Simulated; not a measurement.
Level of theory: DFT PBE, scalar-relativistic, plane waves, PAW. All cells share a 420 eV cutoff and Γ-centred k meshes spaced at most about 0.3 Å⁻¹ (2π included). No spin polarisation.

All energies are static (0 K, no zero-point motion).

Two relaxed structures of SrO:

A.

```
Sr O
1.0
     1.80688    1.04320    9.32804
    -1.80688    1.04320    9.32804
     0.00000   -2.08641    9.32804
Sr O
3 3
Cartesian
  0.0000 0.0000 13.9921
  0.0000 0.0000 17.1376
  0.0000 0.0000 10.8465
  0.0000 0.0000 0.0000
  0.0000 0.0000 21.7455
  0.0000 0.0000 6.2386
```

B.

```
Sr O
1.0
     4.29000    0.00000    0.00000
    -2.14500    3.71525    0.00000
     0.00000    0.00000    5.18326
Sr O
2 2
Direct
  0.33333 0.66667 0.75000
  0.66667 0.33333 0.25000
  0.33333 0.66667 0.25000
  0.66667 0.33333 0.75000
```

Problem. Which would you expect to be lower, and how large is the difference?

Solution. B is lower, by 52 meV/atom. A has space group R-3m (No. 166), 17.6 Å³/atom and a gap of 3.50 eV on its mesh; B has space group P6_3/mmc (No. 194), 20.7 Å³/atom and a gap of 2.61 eV. Counting O atoms around Sr (those within 1.25 times the shortest such distance or 1.15 times the sum of covalent radii), A has Sr 6 and B has Sr 5. The lower one is the more open, so pressure narrows the difference. In A, around Sr on a site of symmetry -3m lie 6 O at 2.61 Å; Sr on a site of symmetry 3m is surrounded by 6 O at 2.58–2.61 Å; O on a site of symmetry -3m has 6 Sr at 2.58 Å; 1 more site not described. In B, around Sr lie 5 O at 2.48–2.59 Å; around O lie 5 Sr at 2.48–2.59 Å. Origin: A, invented; B, reached from a Materials Project cell (its symmetry changed). The lowest form computed isn't among them: it has the rock salt type, space group Fm-3m (No. 225), 17.5 Å³/atom, is reached from a cell as deposited in COD and lies 51 meV/atom below the best shown. Checks on A: no imaginary mode at Γ (other wave vectors untested).

Kohn–Sham gaps at this level usually fall short of measured ones. Some candidate types were left out of the draw beforehand, so a known form may be missing.
